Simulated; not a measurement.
LuN:

```xyz
2
Lattice="0.0000 2.3830 2.3830 2.3830 0.0000 2.3830 2.3830 2.3830 0.0000" Properties=species:S:1:pos:R:3 pbc="T T T"
Lu    0.0000    0.0000    0.0000
N     2.3830    2.3830    2.3830
```

Base run:

```yaml
Program: an electronic-structure code
Functional: RPBE
Potentials_or_basis: built-in PAW
Cutoff: "420 eV (not typed: the program's choice for these potentials)"
k_mesh: 10 × 10 × 10
Occupations: fermi-dirac, width 0.05 eV
Spin: no spin polarisation
```

Its results: band gap on the k mesh none (metal or under the smearing width); pressure 3.8 GPa.

The run is repeated on the same cell with these changes: functional from RPBE to BLYP. What comes out?

Band gap on the k mesh 0.06 eV, indirect (least direct gap 0.70 eV); pressure 5.3 GPa.

Caveats: spin-orbit coupling is left out, which moves the levels of the heavy elements; the PAW data sets come from PBE, with cores solved anew for the run's functional, which leaves a small shift of forces and pressure.

Wall-clock times with 2 atoms in the input: BLYP band structure, 1.5 s; RPBE band structure, 1.6 s. They ran on 2 threads of Intel Xeon Platinum 8488C (Sapphire Rapids). This isn't a like-for-like benchmark. The hosts were shared, and the program was a development build.
